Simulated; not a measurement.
**C: pressure against volume**

The task here is to estimate one member of a computed series from the others.

Program: an electronic-structure code. Level of theory: DFT PBE, scalar-relativistic. These are calculated values, not measurements.

### The structure to begin with

The structure is trigonal, space group R-3m (No. 166). The conventional cell has a = 2.456 Å, b = 2.456 Å, c = 10.041 Å, α = 90.00°, β = 90.00°, γ = 120.00°. Around C (site symmetry 3m) lie 3 C at 1.42 Å.

Coordinates:

```cif
data_structure
_symmetry_space_group_name_H-M 'R-3m:H'
_symmetry_Int_Tables_number 166
_cell_length_a 2.4561
_cell_length_b 2.4561
_cell_length_c 10.0410
_cell_angle_alpha 90.000
_cell_angle_beta 90.000
_cell_angle_gamma 120.000
_cell_volume 52.45
loop_
_atom_site_label
_atom_site_type_symbol
_atom_site_symmetry_multiplicity
_atom_site_Wyckoff_symbol
_atom_site_fract_x
_atom_site_fract_y
_atom_site_fract_z
_atom_site_occupancy
C1 C 6 c 0.00000 0.00000 0.16400 1
```

The file gives the conventional cell by its symmetry; the runs use the cell typed in the input.

Structure: COD 1200018, as refined from experiment and not relaxed.

Atoms are numbered in the order of the input: C1, C2.

Set-up of the first run:

Contents of input.yaml:

```yaml
crystal:
  lattice:
    - [1.2072083189, 0.6969820478, 3.2902708808]
    - [-1.2072083189, 0.6969820478, 3.2902708808]
    - [0.0, -1.3939640957, 3.2902708808]
  atoms:
    - { symbol: C, position: [0.164, 0.164, 0.164] }
    - { symbol: C, position: [0.836, 0.836, 0.836] }
kpoints:
  mp_grid: { grid: [17, 17, 17] }
scf:
  occupations: { method: fermi_dirac, width: 0.03 }
hamiltonian:
  xc: pbe
  pseudopotentials: { kind: all_electron, lapw: { basis_error: 0.0005 } }
output:
  forces: true
  stress: true
  eigenvalues: true
```

Among the steps run: Volume × 0.95, LAPW; Volume × 0.95, PAW; Volume × 0.95, crystal datasets; Volume × 0.975, LAPW; Volume × 0.975, PAW; Volume × 1.025, LAPW; Volume × 1.025, PAW; Volume × 1.05, LAPW; Volume × 1.05, PAW; Volume × 1.05, crystal datasets.

One table of the session follows, with a row left open; its other results are not shown here.

```
          method  volume (Å³/atom)  largest force (eV/Å)
            LAPW             8.305                 0.844
            LAPW             8.524                 0.860
            LAPW             8.742                 0.873
            LAPW             8.961                 0.884
            LAPW             9.180                 0.892
             PAW             8.305                 0.843
             PAW             8.524                 0.859
             PAW             8.742                     ?
             PAW             8.961                 0.882
             PAW             9.180                 0.890
crystal datasets             8.305                 0.844
crystal datasets             8.742                 0.873
crystal datasets             9.180                 0.892
```

Q: Estimate the row for PAW, 8.742 from the others.

**Answer.** largest force (eV/Å): 0.872. In the column «largest force (eV/Å)» it lies between LAPW, 8.524 (0.860) and LAPW, 8.742 (0.873).

To keep in mind: Warnings in the runs' records: crystal datasets made.

Run times: 13 timed runs behind this (inputs of 2 atoms) needed 4.7 to 68 s of wall time each (median 34 s), on one thread (processor not recorded). The program was a development build.
